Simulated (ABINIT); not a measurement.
NbB2, 3 atoms in the cell. It takes space group P6/mmm (No. 191, hexagonal). The conventional cell has a = 3.086 Å, b = 3.086 Å, c = 3.306 Å, α = 90.00°, β = 90.00°, γ = 120.00°. Nb (site symmetry 6/mmm) is surrounded by 12 B at 2.43 Å. Around B (site symmetry -6m2) lie 3 B at 1.78 Å. 

* Program: ABINIT 10.8.3 (patched build)
* Task: band structure
* Functional: PBE
* Potentials or basis: PseudoDojo NC SR PBE v0.5 standard
* Cutoff: 1116 eV
* k mesh: 10 × 10 × 8
* Occupations: fermi-dirac, width 0.05 eV
* Spin: no spin polarisation

Potentials or basis: PseudoDojo NC SR PBE v0.5 standard.

Run with:

```sh
$ abinit run.abi > log 2>&1
```

Hardware: 1 thread of Arm Neoverse V1, on a shared host.

Question: Estimate the wall time of this run.

Answer: Wall time 2.1 min on 1 thread of Arm Neoverse V1, with other jobs on the host, peak memory 0.13 GiB. Counts: scf iterations 10, mpi ranks 1, k points 70, bands 14, plane waves 2340.
